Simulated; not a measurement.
How much do the gradients of InP3 depend on the method?

Cell: an entry of the Crystallography Open Database (COD) whose atoms were relaxed with PBE, the cell held.

Space group R-3m:H (No. 166); a = 7.4490, c = 9.8850 Å, γ = 120.00°.

| site | Wyckoff | site symmetry | x | y | z |
| --- | --- | --- | --- | --- | --- |
| In | 6c | 3m | 0.0000 | 0.0000 | 0.2741 |
| P | 18h | .m | 0.1845 | 0.8155 | 0.6108 |

One atom of each set is listed; the run and its k-mesh use a cell of 8 atoms with edges of 5.42, 5.42, 5.42 Å.

First run. Level of theory: DFT, PBE, plane waves and PAW, scalar-relativistic, 420 eV cutoff, Γ-centred 9×9×9 k-points, Fermi–Dirac smearing 0.05 eV.

```tsv
site	V_zz (10²¹ V/m²)	η
In	5.73	0.00
P	-4.85	0.87
```

Second run. The same atoms and settings, except that the functional is PBEsol.

Problem. What does the second run give?

Solution. 

```csv
site,V_zz,η,change of V_zz
In,5.67,0.00,-0.06
P,-4.51,0.89,+0.34
```

The largest change of V_zz is on P, from -4.85 to -4.51. In per cent, |V_zz| changes by -1 on In, -7 on P (all sites that start above 2).

The run finds no gap above 0.1 eV (a metal, or nearly one), so the gradients can move by 10 % or more with the k-mesh. Without spin–orbit coupling (the program notes it for In) the gradients can shift by some per cent, and by up to a factor of two, as the program warns.

Of two timed runs behind this (inputs of 8 atoms), the shorter took 26 s of wall time and the longer 61 s, on one thread of Intel Xeon Platinum 8488C (Sapphire Rapids). Launch command: `dft run input.yaml --threads 1 --pin off --max-ram 3072MiB --backend cpu --events-out ev --progress --plain --runs-dir out`. The hosts were shared, so the times are rough. The program was a development build.
